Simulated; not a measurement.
In2Se3:

```
In Se
1.0
     3.97541    0.00000    0.00000
     1.98610    3.44403    0.00000
     0.01644    0.02833    9.86408
In Se
2 3
Direct
  0.66685 0.66583 0.18963
  0.33315 0.33417 0.81037
  0.66656 0.66882 0.67635
  0.33344 0.33118 0.32365
  0.00000 0.00000 0.00000
```

The cell comes from a database or a generator and needn't be the stable form of this composition.

Program: an electronic-structure code. Alike in all runs: task band structure; potentials or basis built-in PAW; no spin polarisation; cell as given.

Question: Order these runs on this cell by their band gap on the k mesh, lowest first.
A. level r2SCAN; k mesh 8 × 8 × 3; cutoff (eV) 500; smearing fermi-dirac 0.05 eV; points for each segment of the path 14
B. level LDA; k mesh 8 × 8 × 3; cutoff (eV) 420; smearing fermi-dirac 0.05 eV; points for each segment of the path 14
C. level HSE06; k mesh 6 × 6 × 2; cutoff (eV) 420; smearing fixed; level hse06; run kind scf
D. level PBEsol; k mesh 8 × 8 × 3; cutoff (eV) 420; smearing fermi-dirac 0.05 eV; points for each segment of the path 14
E. level PBE0; k mesh 6 × 6 × 2; cutoff (eV) 420; smearing fixed; level pbe0; run kind scf

Answer: B (metal), D (0.17 eV), A (0.52 eV), C (0.82 eV), E (1.46 eV).

Caveats: spin-orbit coupling is left out, which moves the levels of the heavy elements (some runs).

A k mesh can miss the band edges.

Not every run made on this cell is shown here.

Run times: 5 timed runs behind this (inputs of 5 atoms) needed 34 to 90 s of wall time each (median 78 s), on 1 to 2 threads of various AMD EPYC and Intel Xeon processors, plus one NVIDIA H100 GPU for 2 of the runs. For example: PBEsol band structure, 34 s on one thread; r2SCAN band structure, 90 s on 2 threads. The times give a sense of scale, and aren't a controlled comparison. The hosts were shared, and the program was a development build.
